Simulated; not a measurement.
# B2O3: further runs on the relaxed cell

An exercise on one series of results from a longer session: the logs are not shown, and one member is left open.

Method: DFT r2SCAN, scalar-relativistic, plane waves, PAW.

1 further run of the same task is left out (set aside as unsound or not needed). Runs told in other sessions of the task aren't counted.

## The system as given

The structure is orthorhombic, space group Cmc2_1 (No. 36). Conventional cell: a = 7.809 Å, b = 4.617 Å, c = 4.132 Å, α = 90.00°, β = 90.00°, γ = 90.00°. Around B (site symmetry 1) lie 4 O at 1.38 to 1.51 Å. O (site symmetry m) has 2 B at 1.38 Å in its first shell of neighbours. Around O (site symmetry 1) lie 3 B at 1.49 to 1.51 Å.

As a file:

```xyz
10
Lattice="3.9043 -2.3083 0.0000 3.9043 2.3083 0.0000 0.0000 0.0000 4.1322" Properties=species:S:1:pos:R:3 pbc="T T T"
B     6.5199   -0.7348    2.3463
B     1.2887    0.7348    0.2802
B     6.5199    0.7348    0.2802
B     1.2887   -0.7348    2.3463
O     3.9043    1.1752    2.0670
O     3.9043   -1.1752    0.0009
O     1.6325    0.6021    1.7288
O     6.1760   -0.6021    3.7949
O     1.6325   -0.6021    3.7949
O     6.1760    0.6021    1.7288
```

This cell was relaxed beforehand with the same method: volume 7.45 Å³/atom, gap on the mesh 9.38 eV.

Set-up of the first run:

Contents of input.yaml:

```yaml
crystal:
  lattice:
    - [3.864822095, -2.2849841831, 0.0]
    - [3.864822095, 2.2849841831, 0.0]
    - [0.0, 0.0, 4.090472121]
  atoms:
    - { symbol: B, position: [0.994140884, 0.6757965816, 0.5678152651] }
    - { symbol: B, position: [0.005859116, 0.3242034184, 0.0678152651] }
    - { symbol: B, position: [0.6757965816, 0.994140884, 0.0678152651] }
    - { symbol: B, position: [0.3242034184, 0.005859116, 0.5678152651] }
    - { symbol: O, position: [0.2454511652, 0.7545488348, 0.500214924] }
    - { symbol: O, position: [0.7545488348, 0.2454511652, 0.000214924] }
    - { symbol: O, position: [0.0786470364, 0.3394901132, 0.4183772729] }
    - { symbol: O, position: [0.9213529636, 0.6605098868, 0.9183772729] }
    - { symbol: O, position: [0.3394901132, 0.0786470364, 0.9183772729] }
    - { symbol: O, position: [0.6605098868, 0.9213529636, 0.4183772729] }
basis:
  ecutwfc: 500
kpoints:
  mp_grid: { grid: [6, 6, 6] }
hamiltonian:
  xc: r2scan
scf:
  occupations: { method: gaussian, width: 0.02 }
output:
  forces: true
  stress: true
  eigenvalues: true
relax:
  adjacent_minimum: "off"
  f_tol: 0.01
  max_steps: 30
  cell: { stress_tol: 0.1, fix: [volume] }
```

Started as:

```bash
dft run input.yaml --threads 2 --pin off --max-ram 5120MiB --backend cpu --events-out ev --progress --plain --runs-dir out
```

Steps of the session up to this table: Point at V/V0 = 0.97; The cell scaled to 1.03 of its volume; Point at V/V0 = 0.94; Point at V/V0 = 1.06; Point at V/V0 = 0.91; The cell scaled to 1.10 of its volume; The cell scaled to 0.88 of its volume.

One table of the session follows, with a row left open; its other results are not shown here.

It belongs to the step «Fit of the equation of state». 

```
volume (Å³/atom)  energy above the lowest point (meV/atom)  pressure (GPa)  gap on the mesh (eV)
           6.554                                      65.4           25.42                  9.77
           6.778                                      35.3           17.83                  9.91
           7.001                                      15.2           11.22                 10.04
           7.225                                       3.7            5.35                  9.71
           7.448                                       0.0           -0.02                  9.38
           7.672                                       3.4           -4.91                  9.07
           7.895                                         ?               ?                     ?
           8.193                                      36.7          -15.29                  8.35
```

**Question.** Estimate the row for volume (Å³/atom) = 7.895.

Worked estimate for «energy above the lowest point (meV/atom)». A straight line through the neighbours (7.672, 3.4) and (8.193, 36.7) gives 3.4 + (36.7 − 3.4) × (7.895 − 7.672) / (8.193 − 7.672) = 17.7; a parabola fitted to 3 rows on both sides gives 13.3.

As computed: energy above the lowest point (meV/atom): 13.5; pressure (GPa): -9.53; gap on the mesh (eV): 8.76. In «energy above the lowest point (meV/atom)» the line misses by +4.2 and the parabola by -0.2.

Limits of these values: The gap on the mesh goes from 9.77 eV at the smallest volume to 8.35 eV at the largest, through a peak of 10.04 eV between.

Wall times with 10 atoms in the input, where recorded: r2SCAN cell relaxation, 88 s; r2SCAN fixed-volume relaxation (7 runs), 90 s to 2.9 min each. They ran on 2 threads of Arm Neoverse V2 or Intel Xeon at 2.5 GHz (Skylake/Cascade Lake). The times give a sense of scale, and aren't a controlled comparison. The hosts were shared, and the program was a development build.
